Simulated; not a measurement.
Gradients around a point defect in GaP with Sb replacing P

Defect: Sb replacing P, neutral cell, 54 atoms; a supercell of GaP (zinc blende type, F-43m) built from a COD entry, with the ions relaxed around the defect (PBE).

Space group F-43m (No. 216); a = 16.3515 Å.

```
site  Wyckoff  site symmetry       x       y       z
 Ga1      16e            .3m  0.4104  0.0896  0.4104
 Ga3      24g           2.mm  0.7500  0.0832  0.7500
 Ga5      48h            ..m  0.7502  0.9169  0.5831
Ga14       4d           -43m  0.7500  0.7500  0.7500
Ga18      16e            .3m  0.0835  0.5835  0.9165
  Sb       4a           -43m  0.5000  0.0000  0.5000
 P29      48h            ..m  0.6681  0.9998  0.6681
 P32      16e            .3m  0.8334  0.8334  0.6666
 P36      16e            .3m  0.1668  0.6668  0.8332
 P42      24f           2.mm  0.0000  0.6665  0.0000
```

One atom of each set is listed; the run and its k-mesh use a cell of 54 atoms with edges of 11.56, 11.56, 11.56 Å.

Method: Kohn–Sham DFT, PBE, plane waves and PAW (field gradients read without the response of the frozen cores, which leaves them typically 4 to 6 % off), scalar-relativistic, 420 eV cutoff, Γ-centred 3×3×3 k-points, Fermi–Dirac smearing 0.01 eV.

C_Q = eQV_zz/h, which is 24.18 MHz for Q = 1 b and V_zz = 10²¹ V/m²; η = (V_xx − V_yy)/V_zz.

Moments used: Q(121Sb) = -543.0 mb; Q(69Ga) = 171.0 mb. A dash for C_Q marks nuclei without such a moment.

Task: What gradients do the nuclei at and around the defect feel?

Result: The run is not spin-polarised.

```
site  atoms alike  distance (Å)  V_zz (10²¹ V/m²)     η  C_Q (MHz)
  Sb            1          0.00              0.00     –          0
 Ga1            4          2.54              0.24  0.00      0.989
 P29           12          3.89             -0.99  0.19          –
 Ga5           12          4.52              0.22  0.91      0.895
 P42            6          5.45             0.009  0.97          –
 Ga3            6          5.94              1.01  0.25       4.16
 P36            4          6.68              0.10  0.00          –
Ga14            1          7.08              0.00     –          0
```

The nearest sites are listed, then the nearest (where missing) and the farthest of each element: 8 of 10 sites, with |V_zz| up to 0.18 on the others.

In the pure host every site is cubic and has no gradient, so all of these come from the defect and its images; values under about 0.05 can also be noise of the relaxation.

The impurity has 4 Ga at 2.54 Å.

The defect repeats with the cell of 54 atoms, so it feels its images. Ga3, P36 and Ga14 lie about as near to a second image as to the first, so V_zz and η there (zeros too) aren't those beside a lone defect. The relaxation keeps the site symmetry -43m of the start, so the impurity can't leave its site; a start off the site could end lower. Without spin–orbit coupling (the program notes it for Sb) the gradients can shift by some per cent, and by up to a factor of two, as the program warns. Where η is near 1 the sign of V_zz means little.

The relaxation (5 steps) took 2.4 min of wall time (8.4 min of CPU time) and 6.6 GiB at its peak, on 4 threads of Intel Xeon Platinum 8375C CPU @ 2.90GHz (Ice Lake) (x86_64; 16 cores open to the job, memory cap 8.0 GiB, no GPU), a shared host with a load of 0.3 a core.
